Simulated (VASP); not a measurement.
Mg7Si:

```
Mg Si
1.0
     6.26314    0.00000    0.00000
    -3.13157    5.42403    0.00000
     0.00000    0.00000    4.99935
Mg Si
7 1
Direct
  0.50267 0.00143 0.00704
  0.00173 0.50048 0.00704
  0.50267 0.50048 0.00704
  0.16646 0.83670 0.50704
  0.67415 0.83670 0.50704
  0.16646 0.32900 0.50704
  0.66902 0.33413 0.50704
  0.98351 0.99441 0.95075
```

The cell comes from a database or a generator and needn't be the stable form of this composition.

The cell isn't the ideal one: all Mg atoms moved 0.3 Å in one direction.

* Program: VASP 6.6.1
* Task: relaxation of cell and atoms
* Functional: PBE
* Potentials or basis: VASP PAW PBE potentials, release 64 (Mg, Si)
* Cutoff: 600 eV
* k mesh: 5 × 5 × 6
* Occupations: methfessel-paxton, width 0.2 eV
* Spin: no spin polarisation

At the start: pressure 0.3 GPa; volume 21.23 Å³/atom.

Question: Where does the relaxation end?

Answer: Over 12 steps the energy falls by 8.5 meV/atom and the volume is 21.20 Å³/atom (-0.1 %); space group P-6m2 (No. 187, to 0.05 Å).

The path:
| step | energy change (eV) | largest force (eV/Å) | pressure (GPa) | volume (Å³) |
| --- | --- | --- | --- | --- |
| 1 | 0.0000 | 0.4435 | 0.30 | 169.84 |
| 2 | -0.0152 | 0.3693 | -0.01 | 170.80 |
| 3 | -0.0299 | 0.2253 | -0.68 | 173.22 |
| 4 | -0.0421 | 0.1963 | -0.35 | 171.62 |
| 5 | -0.0507 | 0.1544 | 0.28 | 168.87 |
| 6 | -0.0605 | 0.0962 | 0.22 | 168.95 |
| 7 | -0.0654 | 0.0659 | 0.16 | 169.06 |
| 8 | -0.0670 | 0.0523 | -0.08 | 169.99 |
| 9 | -0.0671 | 0.0485 | -0.14 | 170.28 |
| 10 | -0.0679 | 0.0330 | -0.03 | 169.83 |
| 11 | -0.0680 | 0.0291 | 0.01 | 169.67 |
| 12 | -0.0683 | 0.0160 | 0.02 | 169.61 |

Final structure:
```xyz
8
Lattice="6.3112 -0.0053 0.0041 -3.1602 5.4706 -0.0007 0.0038 0.0014 4.9149" Properties=species:S:1:pos:R:3 pbc="T T T"
Mg    3.1617    0.0008    4.9150
Mg   -1.5766    2.7360    0.0073
Mg    1.5840    2.7332    4.9124
Mg   -1.6191    4.5802    2.4644
Mg    1.6075    4.5745    2.4498
Mg   -0.0006    1.7805    2.4611
Mg    3.1567    1.8208    2.4606
Si    6.3126   -0.0031    4.9169
```

The PBE cell relaxation behind this (8 atoms in its input) took 11 min of wall time on one MPI rank of Intel Xeon 6975P-C (Granite Rapids). The command was `mpirun -np 1 vasp_std > vasp.out`. The host was shared, so the time is rough.
